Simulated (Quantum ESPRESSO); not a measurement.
The system is BiSb.

```
CELL_PARAMETERS angstrom
2.22630 1.28535 3.97515
-2.22630 1.28535 3.97515
0.00000 -2.57070 3.97515
ATOMIC_POSITIONS crystal
Bi 0.23197 0.23197 0.23197
Sb 0.76803 0.76803 0.76803
```

The cell comes from a database or a generator and needn't be the stable form of this composition.

```yaml
Program: Quantum ESPRESSO 7.5
Task: single point
Functional: PBE
Potentials_or_basis: SSSP 1.3 efficiency PBE
Cutoff: 748 eV
Density_cutoff: 5987 eV
k_mesh: 7 × 7 × 7
Occupations: fermi-dirac, width 0.05 eV
Spin: no spin polarisation
```

On this cell: pressure 0.7 GPa; largest force 0.134 eV/Å; band gap on the k mesh 0.29 eV, indirect (least direct gap 0.69 eV).

The same run follows on a disturbed copy (atoms moved at random, drawn with an rms of 0.05 Å):

```
Bi Sb
1.0
     2.22630    1.28535    3.97515
    -2.22630    1.28535    3.97515
     0.00000   -2.57070    3.97515
Bi Sb
1 1
Direct
  0.23141 0.23397 0.22225
  0.76987 0.76399 0.76334
```

Q: What changes?

A: The energy moves by +0.9 meV/atom; pressure 0.7 GPa; largest force 0.182 eV/Å; band gap on the k mesh 0.28 eV, indirect (least direct gap 0.69 eV).

Forces on the atoms (eV/Å):
```
Bi   0.057 -0.051  0.165
Sb  -0.057  0.051 -0.165
```

Stress tensor (GPa, compression positive):
```
 1.04 -0.13  0.27
-0.13  0.80 -0.25
 0.27 -0.25  0.38
```

Caveats: spin-orbit coupling is left out, which as a rule narrows the gap of such compounds by several tenths of an eV; an odd mesh through Γ misses points on the zone boundary, where band edges often lie.

Of two timed runs behind this (PBE single point; inputs of 2 atoms), the shorter took 83 s of wall time and the longer 4.7 min, on one thread of Arm Neoverse V1. Launch command: `OMP_NUM_THREADS=1 pw.x -in pw.in > pw.out`. The hosts were shared with other jobs, which can slow a run.
